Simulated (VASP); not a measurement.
Crystal: NaFeO2.

```
Fe Na O
1.0
     1.50900    0.87122    5.33705
    -1.50900    0.87122    5.33705
     0.00000   -1.74245    5.33705
Fe Na O
1 1 2
Direct
  0.50000 0.50000 0.50000
  0.00000 0.00000 0.00000
  0.23486 0.23486 0.23486
  0.76514 0.76514 0.76514
```

The cell is a database's computed one.

Base run:

- Program: VASP 6.6.1
- Functional: RPBE
- Potentials or basis: VASP PAW PBE potentials, release 64 (Fe, Na_pv, O)
- Cutoff: 520 eV
- k mesh: 7 × 7 × 7
- Occupations: fermi-dirac, width 0.05 eV
- Spin: collinear spin, ferromagnetic start
- Starting moments: [3.0, 0.0, 0.0, 0.0] μB

Its results: net moment 4.87 μB per cell.

Q: After a change of settings the same cell gave: net moment 4.76 μB per cell. Which change was it?
A. functional from RPBE to BLYP
B. functional from RPBE to PW91
C. functional from RPBE to PBE
D. functional from RPBE to r2SCAN

A: C.

Caveats: a cell with one magnetic atom can't hold antiferromagnetic order, which such compounds often take.

Time and hardware: 9 timed runs behind this (inputs of 4 atoms) needed 5.4 to 24 min of wall time each (median 6.6 min), on one MPI rank of Intel Xeon Platinum 8559C (Emerald Rapids). The hosts were shared, so the times are rough.
